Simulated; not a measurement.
# HgO: equation of state with PBEsol

Crystal: HgO.

```
CELL_PARAMETERS angstrom
-1.65550 2.76300 1.76300
1.65550 -2.76300 1.76300
1.65550 2.76300 -1.76300
ATOMIC_POSITIONS crystal
Hg 0.00000 0.00000 0.00000
O 0.67000 0.17000 0.50000
```

```yaml
Program: an electronic-structure code
Task: equation of state
Functional: PBEsol
Potentials_or_basis: built-in PAW
Cutoff: 420 eV
Density_cutoff: 1680 eV
k_mesh: 11 × 11 × 11
Occupations: fermi-dirac, width 0.05 eV
Spin: spin-orbit coupling, no magnetisation
```

The equilibrium volume is 17.34 Å³/atom (rough: see the caveat) and the bulk modulus at fixed shape and positions is 90 GPa (rough).

Energy against volume, from the lowest point:
```tsv
volume (Å³/atom)	energy (meV/atom)
15.161	99.43
15.483	68.87
15.806	44.76
16.128	26.37
16.451	13.16
16.774	4.52
17.096	0.00
```

All runs of the series together: 3.9 min on 2 threads of Arm Neoverse V1 (shared host).

Caveat: the minimum lies near or beyond the end of the volumes run; the cell was scaled at fixed shape and fractional positions, which overstates the stiffness of a crystal with free parameters, most of all of layers and chains.
